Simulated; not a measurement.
The system is NbRu.

```
Ru Nb
1.0
     2.32893   -1.63712    0.00000
     2.32893    1.63712    0.00000
    -0.01449    0.00000    4.23709
Ru Nb
1 1
Direct
  0.50000 0.50000 0.50000
  0.00000 0.00000 0.00000
```

The cell comes from a database or a generator and needn't be the stable form of this composition.

- Program: an electronic-structure code
- Task: relaxation of cell and atoms
- Functional: PBEsol
- Dispersion: D3(BJ)-ATM
- Potentials or basis: built-in PAW
- Cutoff: 420 eV (not typed: the program's choice for these potentials)
- k mesh: 10 × 10 × 6
- Occupations: fermi-dirac, width 0.05 eV
- Spin: no spin polarisation

At the start: volume 16.15 Å³/atom.

Task: How do energy, volume and symmetry change on relaxing?

Result: It ends after 7 steps and the volume is 15.08 Å³/atom (-6.7 %); space group Cmmm (No. 65, to 0.05 Å).

The path:
```tsv
step	energy change (eV)	largest force (eV/Å)	volume (Å³)
1	0.0000	0.0000	32.31
2	-0.0313	0.0000	28.54
3	-0.1090	0.0000	30.35
4	-0.1101	0.0000	30.18
5	-0.1102	0.0000	30.15
6	-0.1102	0.0000	30.16
7	-0.1097	0.0000	30.16
```

Final structure:
```yaml
crystal:
  lattice:
    - [2.25730, -1.60025, 0.00383]
    - [2.25730, 1.60025, 0.00383]
    - [-0.00708, 0.00000, 4.17426]
  atoms:
    - { symbol: Ru, position: [0.50000, 0.50000, 0.50000] }
    - { symbol: Nb, position: [0.00000, 0.00000, 0.00000] }
```

Caveat: the plane-wave basis is chosen anew once the cell has moved, so the energies of steps on either side of that aren't comparable; pairwise dispersion overbinds metals, which lowers pressure and volume; the PAW data sets come from PBE, with cores solved anew for the run's functional, which leaves a small shift of forces and pressure.

Time and hardware: the run behind this (2 atoms in its input) took 43 s (wall time) on 2 threads of Intel Xeon at 2.5 GHz (Skylake/Cascade Lake), with a peak memory of 0.44 GiB. Command: `dft run input.yaml --threads 2 --pin off --max-ram 5632MiB --backend cpu --events-out ev --progress --plain --runs-dir out`. The host was shared with other jobs. The program was a development build.
